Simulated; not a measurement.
Runs of the program on HfTe2. The structure is trigonal, space group P-3m1 (No. 164). Conventional cell: a = 3.992 Å, b = 3.992 Å, c = 7.032 Å, α = 90.00°, β = 90.00°, γ = 120.00°. Around Hf (site symmetry -3m) lie 6 Te at 2.89 Å. Te (site symmetry 3m) is surrounded by 3 Hf at 2.89 Å. The cell is a database's computed one.

```csv
task,level,potentials or basis,spin,U,cell,k mesh,cutoff (eV),smearing,hubbard projectors,double counting,points for each segment of the path,other keys,mesh quality,gap on the mesh (eV),pressure (GPa),largest force (eV/Å)
single point,PBE,built-in PAW,off,-,as given,8 × 8 × 4,420,fermi-dirac 0.05 eV,-,-,-,-,not flagged,none,0.7,(a)
density of states,PBEsol+D3(BJ)-ATM+U,built-in PAW,"SOC, no magnetisation",Hf d U = 4.0 eV,as given,8 × 8 × 4,420,fermi-dirac 0.1 eV,ortho-atomic (the default),fll (the default),-,"hamiltonian.xc = pbesol; kpoints.mp_grid.shift = [0.5, 0.5, 0.5]; …",not flagged,-,(c),0.28
single point,PBEsol+D3(BJ)-ATM,built-in PAW,off,-,"atoms moved at random, drawn with an rms of 0.15 Å",6 × 6 × 3,420,methfessel-paxton 0.1 eV,-,-,-,-,not flagged,none,-3.6,0.53
band structure,PBEsol+D3(BJ)-ATM,built-in PAW earlier set,off,-,as given,8 × 8 × 4,620,gaussian 0.05 eV,-,-,14,-,not flagged,none,-3.8,0.01
single point,PBE,built-in PAW,off,-,"atoms moved at random, drawn with an rms of 0.05 Å",8 × 8 × 4,420,fermi-dirac 0.05 eV,-,-,-,-,not flagged,none,-0.2,0.49
single point,HSE06+D4,JTH PAW,off,-,volume scaled by 1.04,4 × 4 × 2,1230,fermi-dirac 0.025 eV,-,-,-,hamiltonian.dispersion = d4; scf.eigensolver.kind = davidson,coarse,0.22,(b),0.45
relaxation of cell and atoms,revPBE,built-in PAW polarizable,off,-,relaxed,8 × 8 × 4,420,fermi-dirac 0.1 eV,-,-,-,-,not flagged,-,0.0,-
```

Q: Estimate the missing entries.

A: (a) 0.22; (b) -3.2; (c) -0.3.

Caveats: some runs use coarse meshes; the PAW data sets come from PBE, with cores solved anew for the run's functional, which leaves a small shift of forces and pressure (some runs); spin-orbit coupling is left out, which moves the levels of the heavy elements (some runs); this functional lacks dispersion, which binds the layers, so the pressure and a relaxed spacing across them are unreliable (some runs); the U is typed as a test and isn't derived for this compound (some runs); pairwise dispersion overbinds metals, which lowers pressure and volume (some runs); the thresholds are loose for stress (some runs).

A k mesh can miss the band edges, and rows without SOC leave out spin-orbit coupling on Hf, Te.

A gap of «none» marks a metal or a gap under the smearing width.

The runs don't all hold the same shells in valence.

Timing: 7 timed runs behind this (inputs of 3 atoms) needed 4.5 s to 3.4 min of wall time each (median 40 s), on 1 to 2 threads of Arm Neoverse V2 or Intel Xeon at 2.3 GHz. Among them: PBE single point (2 runs), 4.5 to 40 s each on one thread; revPBE cell relaxation, 68 s on 2 threads; HSE06+D4 single point, 80 s on 2 threads. Launch command of the longest: `dft run input.yaml --threads 2 --pin off --max-ram 5120MiB --backend cpu --events-out ev --progress --plain --runs-dir out`. This isn't a like-for-like benchmark. The hosts were shared, so the times are rough. The program was a development build.
